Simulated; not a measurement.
This script for the program's Python interface starts 6 runs on Ni3Sn, space group Fm-3m. What input does the engine get in each?

`kconv_ni3sn.py`:
```python
import warnings

import dft as az
from tabulate import tabulate

warnings.simplefilter("ignore", az.DeckWarning)

system = (
    az.Lattice.of([0.0, 2.99, 2.99], [2.99, 0.0, 2.99], [2.99, 2.99, 0.0])
    .atom("Ni", [0.5, 0.5, 0.5])
    .atom("Ni", [0.25, 0.25, 0.25])
    .atom("Ni", [0.75, 0.75, 0.75])
    .atom("Sn", [0.0, 0.0, 0.0])
    .moments(Ni=2.0)
)

setup = system.calculation()
setup = setup.basis(550).spin("collinear")
setup = setup.occupations("Fermi-Dirac", width=0.1)
setup = setup.functional("LDA")

rows = []
for value in [(2, 2, 2), (3, 3, 3), (4, 4, 4), (5, 5, 5), (7, 7, 7), (8, 8, 8)]:
    rep = setup.kpoints(*value).run().report
    rows.append((value, rep["free_energy_ev"] / len(rep["lattice"]["sites"]), rep["n_iterations"], rep["magnetization_mub"], rep["n_kpoints"]))

print(tabulate(rows, headers=["mesh", "F/atom (eV)", "iterations", "moment (muB)", "k-points"], floatfmt=".4f", tablefmt="simple"))

for row in rows[:-1]:
    shift = 1000 * (row[1] - rows[-1][1])
    print(f"{row[0]}: {shift:+.2f} meV/atom" + ("  (within 1 meV)" if abs(shift) < 1 else ""))
```

Run 1:
```yaml
crystal:
  lattice:
    - [0.0, 2.99, 2.99]
    - [2.99, 0.0, 2.99]
    - [2.99, 2.99, 0.0]
  atoms:
    - { symbol: Ni, position: [0.5, 0.5, 0.5] }
    - { symbol: Ni, position: [0.25, 0.25, 0.25] }
    - { symbol: Ni, position: [0.75, 0.75, 0.75] }
    - { symbol: Sn, position: [0.0, 0.0, 0.0] }
basis:
  ecutwfc: 550.0
kpoints:
  mp_grid:
    grid: [2, 2, 2]
hamiltonian:
  xc: lda
magnetization:
  spin_polarized: true
  per_species:
    Ni: 2.0
scf:
  occupations:
    method: fermi_dirac
    width: 0.1
```

Run 2, against run 1:
```diff
-    grid: [2, 2, 2]
+    grid: [3, 3, 3]
```

Run 3, against run 1:
```diff
-    grid: [2, 2, 2]
+    grid: [4, 4, 4]
```

Run 4, against run 1:
```diff
-    grid: [2, 2, 2]
+    grid: [5, 5, 5]
```

Run 5, against run 1:
```diff
-    grid: [2, 2, 2]
+    grid: [7, 7, 7]
```

Run 6, against run 1:
```diff
-    grid: [2, 2, 2]
+    grid: [8, 8, 8]
```

```console
$ python kconv_ni3sn.py
RunWarning: the starting moments were not kept: the SCF closed with an absolute magnetisation of 3.8e-7 μB, where they sum to 6 μB in size (3 sites). That is at most 0.1 of that sum. Measured as dr2_m measures the in/out step, that magnetisation stands 2.3e-13 eV from none, at or under the dr2_threshold of 1.0e-7 eV: it is no larger than a step whose dr2_m would equal this threshold. The system may hold no moment; this SCF shows only that its start led to no more than that. To try another [...]
mesh         F/atom (eV)    iterations    moment (muB)    k-points
---------  -------------  ------------  --------------  ----------
(2, 2, 2)     -5800.0822            15          1.1689           3
(3, 3, 3)     -5799.9894            17          0.0000           4
(4, 4, 4)     -5800.0362            15         -0.0000           8
(5, 5, 5)     -5800.0282            15         -0.0000          10
(7, 7, 7)     -5800.0324            15          0.0000          20
(8, 8, 8)     -5800.0299            15         -0.0000          29
(2, 2, 2): -52.23 meV/atom
(3, 3, 3): +40.57 meV/atom
(4, 4, 4): -6.23 meV/atom
(5, 5, 5): +1.77 meV/atom
(7, 7, 7): -2.48 meV/atom
```
(Warnings from the package without file and line, shortened, repeats left out.)

The SCF didn't keep the moments it started from (some shrank, vanished or turned); what is printed is the state reached. The overall sign of a collinear moment is arbitrary, and semilocal functionals can give small moments to compounds that are paramagnetic. The structure is a deposited one; some such entries were measured under pressure or heat, so a shift against it needn't be the functional's error alone. Shifts are counted from the finest mesh, which is itself no proven limit. The script silences the warnings on its input, which a real study should read. Wall time of the script: 58 s on 1 thread of Arm Neoverse V2 (shared host), peak memory 0.56 GiB.
